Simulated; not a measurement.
Runs of the program on Fe. It takes space group Fmmm (No. 69, orthorhombic). The conventional cell has a = 2.997 Å, b = 3.883 Å, c = 3.930 Å, α = 90.00°, β = 90.00°, γ = 90.00°. Fe (site symmetry mmm) has 12 Fe at 2.45 to 2.76 Å as nearest neighbours.

| task | level | spin | U | cell | k mesh | cutoff (eV) | smearing | hubbard projectors | double counting | mesh quality | gap on the mesh (eV) | pressure (GPa) | moment (μB) | relaxed volume (Å³/atom) |
| --- | --- | --- | --- | --- | --- | --- | --- | --- | --- | --- | --- | --- | --- | --- |
| relaxation of cell and atoms | PBEsol+D4 | collinear, ferromagnetic start | - | relaxed | 13 × 13 × 13 | 420 | fermi-dirac 0.05 eV | - | - | not flagged | none | 0.0 | (b) | 10.66 |
| density of states | PBEsol+U | collinear, random start | Fe d U = 6.2 eV | as given | 13 × 13 × 13 | 420 | methfessel-paxton 0.2 eV | ortho-atomic (the default) | fll (the default) | not flagged | none | 45.5 | 2.93 | - |
| single point | B3LYP | collinear, ferromagnetic start | - | as given | 7 × 7 × 7 | 420 | fermi-dirac 0.05 eV | - | - | coarse | none | - | 2.81 | - |
| relaxation of cell and atoms | PBE0 | collinear, ferromagnetic start | - | relaxed | 7 × 7 × 7 | 420 | fermi-dirac 0.05 eV | - | - | coarse | none | - | 2.87 | 12.31 |
| single point | r2SCAN0 | collinear, ferromagnetic start | - | as given | 7 × 7 × 7 | 500 | fermi-dirac 0.05 eV | - | - | coarse | none | - | 2.87 | - |
| relaxation of cell and atoms | HSEsol | collinear, ferromagnetic start | - | relaxed | 7 × 7 × 7 | 420 | fermi-dirac 0.05 eV | - | - | coarse | none | - | 2.87 | 11.94 |
| relaxation of cell and atoms | PBEsol | collinear, ferromagnetic start | - | relaxed | 13 × 13 × 13 | 420 | fermi-dirac 0.05 eV | - | - | not flagged | none | 0.0 | 2.06 | 10.79 |
| single point | PBEsol | collinear, ferromagnetic start | - | as given | 13 × 13 × 13 | 420 | fermi-dirac 0.05 eV | - | - | not flagged | none | -10.4 | 2.18 | - |
| relaxation of cell and atoms | PBEsol0 | collinear, ferromagnetic start | - | relaxed | 7 × 7 × 7 | 420 | fermi-dirac 0.05 eV | - | - | coarse | none | - | 2.87 | (a) |
| relaxation of cell and atoms | HSE03 | collinear, ferromagnetic start | - | relaxed | 7 × 7 × 7 | 420 | fermi-dirac 0.05 eV | - | - | coarse | none | - | 2.88 | 12.40 |
| single point | PBEsol0 | collinear, ferromagnetic start | - | as given | 7 × 7 × 7 | 420 | fermi-dirac 0.05 eV | - | - | coarse | none | - | 2.87 | - |

Alike in all rows: potentials or basis built-in PAW.

Q: Fill in the values left out.

A: (a) 11.92; (b) 2.04.

Caveats: some runs use coarse meshes; the PAW data sets come from PBE, with cores solved anew for the run's functional, which leaves a small shift of forces and pressure; the magnetic or orbital state may not be the lowest (some runs); the plane-wave basis is chosen anew once the cell has moved, so the energies of steps on either side of that aren't comparable (some runs); pairwise dispersion overbinds metals, which lowers pressure and volume (some runs); the pressure on the cell as given is tens of GPa (some runs); the U is typed as a test and isn't derived for this compound (some runs); the potentials were made for another functional, which shifts forces and pressure (some runs).

A k mesh can miss the band edges.

A gap of «none» marks a metal or a gap under the smearing width.

Not every run made on this cell is shown here.

Run times: 11 timed runs behind this took 19 s to 7.6 min of wall time each (median 99 s), on 1 to 2 threads of various AMD EPYC, Arm Neoverse and Intel Xeon processors, plus one NVIDIA H100 GPU for 4 of the runs. Among them: PBEsol single point, 19 s on one thread; PBEsol+D4 cell relaxation, 48 s on 2 threads; r2SCAN0 single point, 69 s on 2 threads; B3LYP single point, 99 s on 2 threads; PBE0 cell relaxation, 3.1 min on one NVIDIA H100 GPU, with 2 threads; HSEsol cell relaxation, 4.1 min on 2 threads. Launch command of the longest: `dft run input.yaml --threads 1 --pin off --max-ram 3584MiB --backend cpu --events-out ev --progress --plain --runs-dir out`. The times give a sense of scale, and aren't a controlled comparison. The hosts were shared, and the program was a development build.
